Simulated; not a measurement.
ZrNb: course of a relaxation

These are results of DFT PBE, scalar-relativistic, plane waves, PAW, not measurements. Run with 420 eV cutoff, 12×12×12 k-mesh, Gaussian smearing of 0.10 eV, no spin polarisation.

What was changed in NbRu: Ru → Zr on all its sites, cell and atoms relaxed.

Input:

```yaml
crystal:
  lattice:
    - [3.3762229126, 0.0, 0.0]
    - [0.0, 3.3762229126, 0.0]
    - [0.0, 0.0, 3.3762229126]
  atoms:
    - { symbol: Nb, position: [0.0, 0.0, 0.0] }
    - { symbol: Zr, position: [0.5, 0.5, 0.5] }
basis:
  ecutwfc: 420
kpoints:
  mp_grid: { grid: [12, 12, 12] }
hamiltonian:
  xc: pbe
scf:
  occupations: { method: gaussian, width: 0.1 }
output:
  forces: true
  stress: true
  eigenvalues: true
relax:
  adjacent_minimum: "off"
  f_tol: 0.01
  max_steps: 60
  cell: { stress_tol: 0.1 }
```

F is the free energy. Steps run on the plane waves of an earlier cell, but the last one, and at times one on the way, on a freshly chosen basis, so a repeated geometry can differ a little in energy.

At step 2 the energy rises: a step can overshoot before the optimiser corrects it.

Steps:

| step | F − F(1) (eV) | largest force component (eV/Å) | V (Å³/atom) | P (GPa) |
| --- | --- | --- | --- | --- |
| 1 | 0.0000 | 0.000 | 19.243 | 6.86 |
| 2 | 0.0861 | 0.000 | 22.247 | -9.60 |
| 3 | -0.0413 | 0.000 | 20.390 | -0.73 |
| 4 | -0.0419 | 0.000 | 20.274 | -0.04 |
| 5 | -0.0422 | 0.000 | 20.274 | -0.04 |

Relaxed structure:

```cif
data_structure
_symmetry_space_group_name_H-M 'P 1'
_symmetry_Int_Tables_number 1
_cell_length_a 3.4355
_cell_length_b 3.4355
_cell_length_c 3.4355
_cell_angle_alpha 90.000
_cell_angle_beta 90.000
_cell_angle_gamma 90.000
_cell_volume 40.55
loop_
_atom_site_label
_atom_site_type_symbol
_atom_site_fract_x
_atom_site_fract_y
_atom_site_fract_z
_atom_site_occupancy
Nb1 Nb 0.00000 0.00000 0.00000 1
Zr1 Zr 0.50000 0.50000 0.50000 1
```

It takes space group Pm-3m (No. 221, cubic). The conventional cell has a = 3.435 Å, b = 3.435 Å, c = 3.435 Å, α = 90.00°, β = 90.00°, γ = 90.00°. Around Nb (site symmetry m-3m) lie 8 Zr at 2.98 Å. Around Zr (site symmetry m-3m) lie 8 Nb at 2.98 Å.

The run converged. The run took about 18 core-seconds.